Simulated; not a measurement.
A run of the program:

Contents of input.yaml:

```yaml
crystal:
  lattice:
    - [0.0, 2.732, 2.732]
    - [2.732, 0.0, 2.732]
    - [2.732, 2.732, 0.0]
  atoms:
    - { symbol: As, position: [0.5, 0.5, 0.5] }
    - { symbol: Sc, position: [0.0, 0.0, 0.0] }
kpoints:
  mp_grid: { grid: [8, 8, 8] }
  band_path:
    path:
      - [0.0, 0.0, 0.0]
      - [0.5, 0.0, 0.5]
      - [0.5, 0.25, 0.75]
      - [0.375, 0.375, 0.75]
      - [0.0, 0.0, 0.0]
      - [0.5, 0.5, 0.5]
      - [0.625, 0.25, 0.625]
      - [0.5, 0.25, 0.75]
    npoints: 6
scf:
  occupations: { method: fermi_dirac, width: 0.05 }
hamiltonian:
  xc: revpbe
  pseudopotentials: { kind: all_electron, lapw: { basis_error: 0.001 } }
output:
  forces: true
  stress: true
  eigenvalues: true
```

Potentials or basis: all-electron LAPW, scalar-relativistic.

Run with:

```console
$ dft run input.yaml --threads 1 --pin off --max-ram 3072MiB --backend cpu --events-out ev --progress --plain --runs-dir out
```

Hardware: 1 thread of Arm Neoverse V1 (shared host).

Task: How long does it take, and how much memory?

Result: Wall time 8.9 s on 1 thread of Arm Neoverse V1, on a shared host, peak memory 0.28 GiB. Counts: scf iterations 8, plane waves 331, k points 29, bands 21.
